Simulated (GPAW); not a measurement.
CsPbCl3:

```
CELL_PARAMETERS angstrom
5.60500 0.00000 0.00000
0.00000 5.60500 0.00000
0.00000 0.00000 5.60500
ATOMIC_POSITIONS crystal
Pb 0.50000 0.50000 0.50000
Cs 0.00000 0.00000 0.00000
Cl 0.50000 0.00000 0.50000
Cl 0.00000 0.50000 0.50000
Cl 0.50000 0.50000 0.00000
```

| Property | Result |
| --- | --- |
| Program | GPAW 26.7.0 |
| Task | relaxation of cell and atoms |
| Functional | RPBE |
| Dispersion | D3(BJ) |
| Potentials or basis | the program's PAW data sets (release 1.2.1) made for this functional |
| Cutoff | 600 eV |
| Basis | pw |
| k mesh | 5 × 5 × 5 |
| Occupations | fermi-dirac, width 0.05 eV |
| Spin | no spin polarisation |

At the start: pressure -3.0 GPa; volume 35.22 Å³/atom.

Task: How do energy, volume and symmetry change on relaxing?

Result: Over 4 steps the energy falls by 39.7 meV/atom and the volume is 31.27 Å³/atom (-11.2 %); space group Pm-3m (No. 221, to 0.05 Å).

Step by step:
```tsv
step	energy change (eV)	largest force (eV/Å)	pressure (GPa)	volume (Å³)
1	0.0000	0.0000	-2.98	176.09
2	-0.0176	0.0000	-2.88	175.10
3	-0.1972	0.0000	0.20	155.30
4	-0.1983	0.0000	-0.03	156.37
```

Final structure:
```
Pb Cs Cl
1.0
     5.38751    0.00000    0.00000
     0.00000    5.38751    0.00000
     0.00000    0.00000    5.38751
Pb Cs Cl
1 1 3
Cartesian
  2.6938 2.6938 2.6938
  0.0000 0.0000 0.0000
  2.6938 0.0000 2.6938
  0.0000 2.6938 2.6938
  2.6938 2.6938 0.0000
```

Caveat: the real-space grid changes only in steps as the cell moves.

Run time: the RPBE+D3(BJ) cell relaxation behind this (5 atoms in its input) needed 1.9 min of wall time on one thread of Arm Neoverse V2. The host was shared with other jobs, which can slow a run.
